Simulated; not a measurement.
**Computed properties of CsCl**

```
CELL_PARAMETERS angstrom
0.00000 3.51000 3.51000
3.51000 0.00000 3.51000
3.51000 3.51000 0.00000
ATOMIC_POSITIONS crystal
Cs 0.00000 0.00000 0.00000
Cl 0.50000 0.50000 0.50000
```

Atoms are numbered in the order listed.

The cell is COD entry 9008620, as deposited and not checked against the literature; nothing was relaxed.

No spin–orbit coupling, which matters for the heavy atoms here.

Methods: DFT, LDA, all-electron LAPW, scalar-relativistic; DFT, LDA, PAW with the program's default frozen-core files, scalar-relativistic.

For LAPW: a Γ-centred 6×6×6 k mesh, Fermi–Dirac smearing of 0.02 eV, basis error target 0.5 meV/atom, no spin polarisation. PAW takes a cutoff of 420 eV at this cell (files made with PBE, cores remade for this functional). The runs share mesh, smearing and spin set-up. Values come from LAPW unless marked.

```json
{
  "Pressure at this cell": "-1.73 GPa",
  "Band gap": "4.48 eV",
  "Löwdin charges (with 0.08 e of the cell spilling out of the atomic basis, so their sizes and signs hang on that basis)": "Cs1 0.80, Cl2 -0.72 e",
  "Bader charges (from the PAW run)": "Cs1 +0.83, Cl2 -0.83 e",
  "Volume per atom": "43.24 Å³"
}
```

Timing: of two timed runs behind this (inputs of 2 atoms), the shorter took 11 s of wall time and the longer 12 s, on one thread of Arm Neoverse V1. Launch command: `dft run input.yaml --threads 1 --pin off --max-ram 3072MiB --backend cpu --events-out ev --progress --plain --runs-dir out`. The hosts were shared, so the times are rough. The program was a development build.
